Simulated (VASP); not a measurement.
Crystal: HfB.

```
Hf B
1.0
     0.00000    2.31000    2.31000
     2.31000    0.00000    2.31000
     2.31000    2.31000    0.00000
Hf B
1 1
Direct
  0.50000 0.50000 0.50000
  0.00000 0.00000 0.00000
```

* Program: VASP 6.6.1
* Task: single point
* Functional: PBE
* Potentials or basis: VASP PAW PBE potentials, release 64 (Hf_pv, B)
* Cutoff: 520 eV
* k mesh: 10 × 10 × 10
* Occupations: fermi-dirac, width 0.05 eV
* Spin: no spin polarisation

On this cell: pressure 30.5 GPa; largest force zero by symmetry; band gap on the k mesh none (metal or under the smearing width).

The same run follows on a disturbed copy (atoms moved at random, drawn with an rms of 0.05 Å):

```
Hf B
1.0
     0.00000    2.31000    2.31000
     2.31000    0.00000    2.31000
     2.31000    2.31000    0.00000
Hf B
1 1
Direct
  0.49679 0.51141 0.50846
  0.99035 0.99461 0.99282
```

**Question.** What changes?

**Answer.** The energy (extrapolated to zero smearing) moves by +29.9 meV/atom; pressure 31.3 GPa; largest force 1.168 eV/Å; band gap on the k mesh none (metal or under the smearing width).

Forces on the atoms (eV/Å):
```
Hf  -0.835 -0.563 -0.593
B    0.835  0.563  0.593
```

Stress tensor (GPa, compression positive):
```
31.84 -0.53 -0.56
-0.53 30.92 -0.38
-0.56 -0.38 31.01
```

Caveats: the pressure on the cell as given is tens of GPa (some runs).

Cost: of two timed runs behind this (PBE single point; inputs of 2 atoms), the shorter took 6.1 s of wall time and the longer 72 s, on one MPI rank of AMD EPYC 9R45 (Zen 5). Launch command: `mpirun -np 1 vasp_std > vasp.out`. The hosts were shared with other jobs, which can slow a run.
